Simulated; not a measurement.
Al₆Ru — electric field gradients

The cell is a Materials Project structure (computed, not necessarily an observed phase), taken as it stands.

```cif
data_Al6Ru
_symmetry_space_group_name_H-M 'Cmcm'
_symmetry_Int_Tables_number 63
_cell_length_a 7.4595
_cell_length_b 6.5203
_cell_length_c 8.9130
_cell_angle_alpha 90.000
_cell_angle_beta 90.000
_cell_angle_gamma 90.000
loop_
_atom_site_label
_atom_site_type_symbol
_atom_site_symmetry_multiplicity
_atom_site_Wyckoff_symbol
_atom_site_fract_x
_atom_site_fract_y
_atom_site_fract_z
Al1 Al 8 e 0.3190 0.0000 0.0000
Al5 Al 8 f 0.5000 0.6428 0.0984
Al9 Al 8 g 0.3191 0.2981 0.2500
Ru Ru 4 c 0.5000 0.9650 0.2500
```

One atom of each set is listed; the run and its k-mesh use a cell of 14 atoms with edges of 4.95, 4.95, 8.91 Å.

Method: Kohn–Sham DFT, r2SCAN, plane waves and PAW (field gradients read without the response of the frozen cores, which leaves them typically 4 to 6 % off), scalar-relativistic, 500 eV cutoff, Γ-centred 7×7×4 k-points, Fermi–Dirac smearing 0.05 eV.

V_zz is the principal component of the electric field gradient with the largest magnitude, η = (V_xx − V_yy)/V_zz and C_Q = eQV_zz/h.

27Al: I = 5/2, Q = 146.6 mb; Ru-99: I = 5/2, Q = 79.00 mb. Quadrupole moments are those of Pyykkö's year-2017 table.

```json
{"site": "Al1", "atoms": "4", "first shell": "2 Ru at 2.62 Å, 9 Al at 2.70–2.96 Å", "V_zz (10²¹ V/m²)": "2.30", "η": "0.47", "C_Q (MHz)": "8.14"}
{"site": "Al5", "atoms": "4", "first shell": "1 Ru at 2.50 Å, 10 Al at 2.56–2.95 Å", "V_zz (10²¹ V/m²)": "-2.63", "η": "0.54", "C_Q (MHz)": "-9.33"}
{"site": "Al9", "atoms": "4", "first shell": "2 Ru at 2.56–2.62 Å, 9 Al at 2.70–2.96 Å", "V_zz (10²¹ V/m²)": "-3.60", "η": "0.36", "C_Q (MHz)": "-12.8"}
{"site": "Ru", "atoms": "2", "first shell": "10 Al at 2.50–2.62 Å", "V_zz (10²¹ V/m²)": "2.59", "η": "0.00", "C_Q (MHz)": "4.95"}
```

At Al5 V_zz points along its one bond to Ru (within 1°).

With no gap above 0.1 eV, as in a metal, the gradients can converge slowly in k. Without spin–orbit coupling (the program notes it for Ru) the gradients can shift by some per cent, and by up to a factor of two, as the program warns.

Hardware: 1 thread of Intel Xeon 6975P-C (Granite Rapids) (x86_64; 16 cores open to the job, memory cap 3.0 GiB, no GPU), a shared host with a load of 0.8 a core. Wall time 37 s, CPU time 37 s, peak memory 1.2 GiB.
